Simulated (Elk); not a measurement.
# TiRu: Fourier components of the all-electron density

```
CELL_PARAMETERS angstrom
3.06957 0.00000 0.00000
0.00000 3.06957 0.00000
0.00000 0.00000 3.06957
ATOMIC_POSITIONS crystal
Ti 0.00000 0.00000 0.00000
Ru 0.50000 0.50000 0.50000
```

Atom numbers follow the list: Ti1, Ru2.

The cell is the one relaxed in the Materials Project (mp-592), not relaxed further here; entries there can be hypothetical.

These are results of Elk 11.2.3 with local patches, DFT, PBE, all-electron APW+lo, Dirac cores, scalar-relativistic bands, not measurements.

The runs use a Γ-centred 9×9×9 k mesh, Fermi–Dirac smearing of 0.0816 eV, R·Kmax = 8 on the mean sphere radius, lmax = 10, no spin polarisation; no run of a second program bears this one out, and levels, gaps and moments can depend on Elk's basis and start.

|F| is in electrons for the cell listed above (2 atoms), for atoms at rest (no thermal factor, no anomalous dispersion); h k l refer to that cell's reciprocal vectors, one member of each set of equal d and |F|.

```tsv
h k l	count	d (Å)	sin θ/λ (1/Å)	F modulus (e)
1 0 0	6	3.0696	0.163	19.92
0 1 -1	12	2.1705	0.230	48.10
1 1 -1	8	1.7722	0.282	17.00
2 0 0	6	1.5348	0.326	41.06
1 0 2	24	1.3728	0.364	15.50
1 1 2	24	1.2531	0.399	36.82
0 2 -2	12	1.0853	0.461	33.70
1 2 -2	24	1.0232	0.489	13.78
0 3 0	6	1.0232	0.489	13.65
3 0 -1	24	0.9707	0.515	31.26
3 1 1	24	0.9255	0.540	?
2 -2 2	8	0.8861	0.564	29.69
2 3 0	24	0.8513	0.587	12.56
1 -2 -3	48	0.8204	0.609	?
0 4 0	6	0.7674	0.652	?
2 -2 -3	24	0.7445	0.672	11.65
4 0 1	24	0.7445	0.672	11.56
4 1 -1	24	0.7235	0.691	25.93
3 3 0	12	0.7235	0.691	26.03
3 3 1	24	0.7042	0.710	11.22
2 4 0	24	0.6864	0.728	25.10
2 4 -1	48	0.6698	0.746	10.80
2 -3 3	24	0.6544	0.764	24.39
2 -4 -2	24	0.6266	0.798	23.64
3 4 0	24	0.6139	0.814	10.08
5 0 0	6	0.6139	0.814	10.04
3 -4 -1	48	0.6020	0.831	22.97
5 0 -1	24	0.6020	0.831	22.87
1 1 5	24	0.5907	0.846	9.72
3 -3 3	8	0.5907	0.846	9.76
```

**Question.** Fill in the row 1 -2 -3.

**Answer.** |F| = 28.20 e.

**Question.** Fill in the row 3 1 1.

**Answer.** |F| = 13.09 e.

**Question.** Fill in the row 0 4 0.

**Answer.** |F| = 26.86 e.

**Question.** What is F(000)?

**Answer.** The number of electrons in the cell, 66.

Cost: the Elk run behind this (2 atoms in its input) needed 58 s on one thread (processor not recorded). Command: `OMP_NUM_THREADS=1 elk`.
